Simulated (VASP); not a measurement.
Write the native input for VASP 6.6.1 that does the following.

| Item | Value |
| --- | --- |
| Task | single point |
| Functional | PBE |
| Potentials or basis | VASP PAW PBE potentials, release 64 (Mg, Zn, O) |
| Cutoff | 520 eV |
| k mesh | 9 × 9 × 6 |
| Occupations | gaussian, width 0.05 eV |
| Spin | no spin polarisation |
| Dipole correction | no |
| Further INCAR settings | ALGO = Normal; EDIFF = 1e-06; NBANDS = 21 |

The structure of MgZnO2 lies in POSCAR:

```
MgZnO2
1.0
    3.3057012125      0.0000000000      0.0000000000
   -1.6528506062      2.8628212273      0.0000000000
    0.0000000000      0.0000000000      5.2091000000
Mg Zn O
1 1 2
Direct
    0.3333333333      0.6666666667      0.4967400000
    0.6666666667      0.3333333333      0.0031840000
    0.3333333333      0.6666666667      0.8827320000
    0.6666666667      0.3333333333      0.3893440000
```

The cell comes from a database or a generator and needn't be the stable form of this composition.

These files were run (other wordings do the same):

INCAR

```
SYSTEM = MgZnO2
ALGO = Normal
EDIFF = 1E-6
ENCUT = 520
GGA = PE
ISIF = 2
ISMEAR = 0
LASPH = .True.
LCHARG = .False.
LREAL = .False.
LWAVE = .False.
NBANDS = 21
NELM = 100
PREC = Accurate
SIGMA = 0.05
```

KPOINTS

```
k-points
0
Gamma
  9 9 6
  0 0 0
```

Potentials or basis: VASP PAW PBE potentials, release 64 (Mg, Zn, O).

Launch:

```bash
$ cat potpaw_PBE.64/Mg/POTCAR potpaw_PBE.64/Zn/POTCAR potpaw_PBE.64/O/POTCAR > POTCAR
$ mpirun -np 1 vasp_std > vasp.out
```

It gave:

| Property | Result |
| --- | --- |
| Pressure | -0.4 GPa |
| Largest force | 0.069 eV/Å |
| Band gap on the k mesh | 1.71 eV, direct |

Caveat: an odd mesh through Γ misses points on the zone boundary, where band edges often lie.

Wall time 40 s on 1 thread of Intel(R) Xeon(R) Platinum 8488C (Sapphire Rapids), with other jobs on the host, peak memory 0.22 GiB.
